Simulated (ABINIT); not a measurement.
## TlI: single point with PBE

TlI:

```
CELL_PARAMETERS angstrom
4.19800 0.00000 0.00000
0.00000 4.19800 0.00000
0.00000 0.00000 4.19800
ATOMIC_POSITIONS crystal
Tl 0.99900 0.99330 0.00599
I 0.49893 0.50474 0.49473
```

The cell isn't the ideal one: atoms moved at random, drawn with an rms of 0.05 Å.

```
Program                                         : ABINIT 10.8.3 (patched build)
Task                                            : single point
Functional                                      : PBE
Potentials or basis                             : JTH PAW PBE v2.0
Cutoff                                          : 599 eV
k mesh                                          : 6 × 6 × 6
Occupations                                     : fermi-dirac, width 0.05 eV
Spin                                            : no spin polarisation
Fine-grid cutoff                                : 1197.3 eV
Exchange and correlation inside the PAW spheres : full angular mesh (pawxcdev 0, this build's default; the released program takes 1)
```

```json
{
  "Pressure": "1.2 GPa",
  "Largest force": "0.020 eV/Å",
  "Band gap on the k mesh": "1.60 eV, indirect (least direct gap 1.98 eV)",
  "Valence electrons inside the program's atomic spheres": "Tl 10.67; I 3.99"
}
```

Forces on the atoms (eV/Å):
```
Tl   0.000  0.014 -0.014
I    0.000 -0.014  0.014
```

Levels at points of the mesh, in eV from the valence-band top:
| k point | band 8 | band 9 | band 10 | band 11 | band 12 | band 13 |
| --- | --- | --- | --- | --- | --- | --- |
| (0.00, 0.00, 0.00) | -1.00 | -1.00 | -1.00 | 5.73 | 5.76 | 6.50 |
| (0.50, 0.00, 0.00) | -0.39 | -0.39 | -0.08 | 1.90 | 4.70 | 4.71 |
| (0.00, 0.50, 0.00) | -0.39 | -0.39 | -0.08 | 1.90 | 4.71 | 4.71 |
| (0.50, 0.50, 0.00) | -2.83 | -2.82 | -0.24 | 4.78 | 4.78 | 6.08 |
| (0.00, 0.00, 0.50) | -0.39 | -0.39 | -0.08 | 1.90 | 4.71 | 4.71 |
| (0.50, 0.00, 0.50) | -2.83 | -2.82 | -0.24 | 4.78 | 4.78 | 6.08 |
| (0.00, 0.50, 0.50) | -2.83 | -2.81 | -0.24 | 4.77 | 4.78 | 6.08 |
| (0.50, 0.50, 0.50) | -1.79 | -1.79 | -1.78 | 1.60 | 1.61 | 1.62 |

It took 110 s on 1 thread of Arm Neoverse V2 (shared host), peak memory 0.23 GiB.

Caveat: spin-orbit coupling is left out, which as a rule narrows the gap of such compounds by several tenths of an eV. A k mesh can miss the band edges.
